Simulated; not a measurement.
# Ga2O3: the cell at several levels of theory

Cell and atoms of the known phase of Ga2O3 (R-3c) with 10 atoms a cell are relaxed in turn with PBE, r2SCAN, PBEsol and LDA.

The COD cell was measured well above room temperature, so it is larger than a cold one.

The runs shown are made with an electronic-structure code. PAW datasets, plane waves, zero pressure. Computed at 0 K without zero-point motion; spin polarisation is off.

**1. The cell**

The symmetry is R-3c (No. 167, trigonal); conventional cell a = 4.999 Å, c = 13.501 Å, 9.74 Å³ an atom. Ga has 6 O at 1.93–2.08 Å; O has 4 Ga at 1.93–2.08 Å.

The structure in full:

```
Ga O
1.0
     2.49973    1.44322    4.50032
    -2.49973    1.44322    4.50032
     0.00000   -2.88643    4.50032
Ga O
4 6
Direct
  0.35596 0.35596 0.35596
  0.14404 0.14404 0.14404
  0.64404 0.64404 0.64404
  0.85596 0.85596 0.85596
  0.55260 0.94740 0.25000
  0.25000 0.55260 0.94740
  0.94740 0.25000 0.55260
  0.44740 0.05260 0.75000
  0.75000 0.44740 0.05260
  0.05260 0.75000 0.44740
```

**2. PBE: cell and atoms**

input.yaml

```yaml
crystal:
  lattice:
    - [2.499725, 1.4432169017, 4.5003166667]
    - [-2.499725, 1.4432169017, 4.5003166667]
    - [0.0, -2.8864338033, 4.5003166667]
  atoms:
    - { symbol: Ga, position: [0.35596, 0.35596, 0.35596] }
    - { symbol: Ga, position: [0.14404, 0.14404, 0.14404] }
    - { symbol: Ga, position: [0.64404, 0.64404, 0.64404] }
    - { symbol: Ga, position: [0.85596, 0.85596, 0.85596] }
    - { symbol: O, position: [0.5526, 0.9474, 0.25] }
    - { symbol: O, position: [0.25, 0.5526, 0.9474] }
    - { symbol: O, position: [0.9474, 0.25, 0.5526] }
    - { symbol: O, position: [0.4474, 0.0526, 0.75] }
    - { symbol: O, position: [0.75, 0.4474, 0.0526] }
    - { symbol: O, position: [0.0526, 0.75, 0.4474] }
kpoints:
  mp_grid: { grid: [6, 6, 6] }
hamiltonian:
  xc: pbe
scf:
  occupations: { method: fermi_dirac, width: 0.02 }
relax:
  f_tol: 0.005
  cell: {}
```

Command:

```sh
> dft run input.yaml --threads 4 --pin off --max-ram 9216MiB --backend cpu --events-out ev --progress --plain --runs-dir out
```

Further steps of the session: r2SCAN: cell and atoms; PBEsol: cell and atoms; Relaxation with LDA.

**Question.** What will these runs give? Wanted: for each run, a; c; volume; space group; SCF geometries.

**Answer**, as computed:

| level | a (Å) | c (Å) | volume (Å³/atom) | space group | SCF geometries |
| --- | --- | --- | --- | --- | --- |
| PBE | 5.058 | 13.623 | 10.059 | R-3c | 8 |
| r2SCAN | 4.985 | 13.442 | 9.641 | R-3c | 6 |
| PBEsol | 5.000 | 13.449 | 9.708 | R-3c | 9 |
| LDA | 4.950 | 13.306 | 9.412 | R-3c | 9 |

The first relaxation changed the volume by +3.3 % from the start. The volume runs from LDA (least) to PBE (most), a spread of 6.9 %, or 2.2 % in length if all axes shared it alike. A measured a is 4.982 Å (a printed reference work, monograph); the misses are PBE +1.5 %, r2SCAN +0.1 %, PBEsol +0.4 %, LDA -0.6 %. A measured c is 13.433 Å (a printed reference work, monograph); the misses are PBE +1.4 %, r2SCAN +0.1 %, PBEsol +0.1 %, LDA -0.9 %. The calculation is for a static lattice, without the thermal expansion and zero-point motion that a measured cell holds.

**Sources of the measured values.**

In corundum-type α-Ga₂O₃ each Ga atom is bonded to six O atoms, in octahedra that share faces along the threefold c axis, so the optical response is uniaxial and differs for fields along and across c.

The difference is small below the gap. Room-temperature ellipsometry on a relaxed 51.8 nm film on m-plane sapphire, extrapolated to zero photon energy, gives ε∞ = 3.86 across c and 3.76 along it [2]. These are electronic constants, without the lattice contribution. The same film is uniaxial negative, with a birefringence of about 0.02 [2]. Relaxed films about 30 nm thick on c-plane sapphire have refractive indices of 1.95 to 2 at 632.8 nm, from a Cauchy model [5].

At the absorption edge both polarisations begin to absorb at about the same photon energy, although the fitted band-to-band transitions differ. A critical-point model of the 51.8 nm film puts the lowest direct transition at 5.46 ± 0.06 eV across c and 5.62 ± 0.02 eV along c, with a second transition across c at 6.041 ± 0.005 eV [2]. Earlier ellipsometry on an r-plane film, quoted in the same paper, has the opposite order, 5.62 eV across and 5.58 eV along c [2]. The treatment of excitons may explain the change of order: the earlier analysis found an exciton binding energy of 38 meV for both directions [2], whereas the newer one finds 7 meV across c and 178 meV along c, the latter at a saddle point [2]. The 7 meV is well below the uncertainty of the transition energy itself.

Tauc plots give a direct gap of about 5.4 eV for a relaxed film on m-plane sapphire [3]. For a 163 nm film on c-plane sapphire they give an excitonic edge at 5.3 eV and a band-to-band edge at 5.6 eV [1]. Photoresponse peaks of a detector made on the latter film imply an exciton binding energy of 114 meV [1], but its two Tauc edges lie 0.3 eV apart, so this binding energy is only indicative.

All these gaps are direct; calculations make the fundamental gap slightly indirect. Zero-point and thermal vibrations lower the measured transitions relative to a static lattice, and excitons lower the absorption onset further.

The conduction band is nearly isotropic: infrared ellipsometry on m-plane films, quoted from earlier work, gives electron masses of 0.297 ± 0.010 mₑ across c and 0.316 ± 0.007 mₑ along c [2].

Raman lines of the 163 nm film lie at 216 cm⁻¹ (A1g, opposed Ga motion along c) and 430 cm⁻¹ (Eg, O motion across c) [1]; both are weak, and the second may overlap a line of the sapphire substrate.

The dense corundum packing is favoured by pressure. Mn⁴⁺-doped β-Ga₂O₃ powder converts to the α form at 19 GPa or above [4]. This is a threshold on compression; the equilibrium pressure of this sluggish transformation is lower.

Sources

[1] "Optical properties of mist CVD grown $\alpha$-Ga$_2$O$_3$" (2019, arXiv:1907.13072)
[2] "Anisotropic dielectric functions, band-to-band transitions, and critical points in {\alpha}-Ga2O3" (2021, arXiv:2101.06595)
[3] "Crystal orientation dictated epitaxy of ultrawide bandgap 5.4-8.6 eV $\alpha$-(AlGa)$_2$O$_3$ on m-plane sapphire" (2020, arXiv:2007.03415)
[4] "Chemical Tuning, Pressure, and Temperature Behavior of Mn4+ Photoluminescence in Ga2O3–Al2O3 Alloys" (2022, doi:10.1021/acs.inorgchem.2c02807)
[5] "Low temperature growth and optical properties of {\alpha}-Ga2O3 deposited on sapphire by plasma enhanced atomic layer deposition" (2019, arXiv:1908.06914)

From a printed reference work, monograph, for a bulk crystal of Ga2O3: lattice constant a 4.982 Å; lattice constant c 13.433 Å.

Wall times with 10 atoms in the input: PBE relaxation, 12 s; PBEsol relaxation, 13 s; LDA relaxation, 16 s; r2SCAN relaxation, 16 s. They ran on 4 threads of AMD EPYC 9R14 (Zen 4). The times give a sense of scale, and aren't a controlled comparison. The hosts were shared with other jobs. The program was a development build.
